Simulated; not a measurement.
Runs of the program on AgRhO2. The structure is trigonal, space group R-3m (No. 166). The conventional cell has a = 3.118 Å, b = 3.118 Å, c = 18.999 Å, α = 90.00°, β = 90.00°, γ = 120.00°. Ag (site symmetry -3m) has 2 O at 2.15 Å as nearest neighbours. Rh (site symmetry -3m) has 6 O at 2.07 Å as nearest neighbours. Around O (site symmetry 3m) lie 3 Rh at 2.07 Å and 1 Ag at 2.15 Å. The cell comes from a database or a generator and needn't be the stable form of this composition.

```csv
level,spin,cell,k mesh,cutoff (eV),smearing,gap on the mesh (eV),pressure (GPa),largest force (eV/Å)
PBE,off,"another cell of the same crystal, with 4 atoms",10 × 10 × 10,420,gaussian 0.1 eV,0.44,-2.6,0.16
r2SCAN+D3(BJ),"SOC, no magnetisation",as given,7 × 7 × 7,500,gaussian 0.1 eV,0.86,(a),0.11
RPBE,off,as given,10 × 10 × 10,420,gaussian 0.02 eV,(b),2.0,0.09
PBE,off,as given,10 × 10 × 10,420,gaussian 0.1 eV,0.44,-2.6,0.16
```

Alike in all rows: task single point; potentials or basis built-in PAW.

Q: Estimate the missing entries.

A: (a) -8.6; (b) 0.47.

Caveats: the PAW data sets come from PBE, with cores solved anew for the run's functional, which leaves a small shift of forces and pressure (some runs); odd divisions of the mesh miss points on the zone boundary, where band edges often lie, so the gap on the mesh can be too wide (some runs); the dispersion damping was fitted for another functional or another form of the correction (some runs).

A k mesh can miss the band edges, and rows without SOC leave out spin-orbit coupling on Ag, Rh.

Wall-clock times with 4 atoms in the input: RPBE single point, 3.6 s; PBE single point (2 runs), 3.2 to 4.7 s each; r2SCAN+D3(BJ) single point with spin-orbit coupling, 36 s. They ran on 2 threads of Arm Neoverse V2. Launch command: `dft run input.yaml --threads 2 --pin off --max-ram 5632MiB --backend cpu --events-out ev --progress --plain --runs-dir out`. The times give a sense of scale, and aren't a controlled comparison. The hosts were shared with other jobs. The program was a development build.
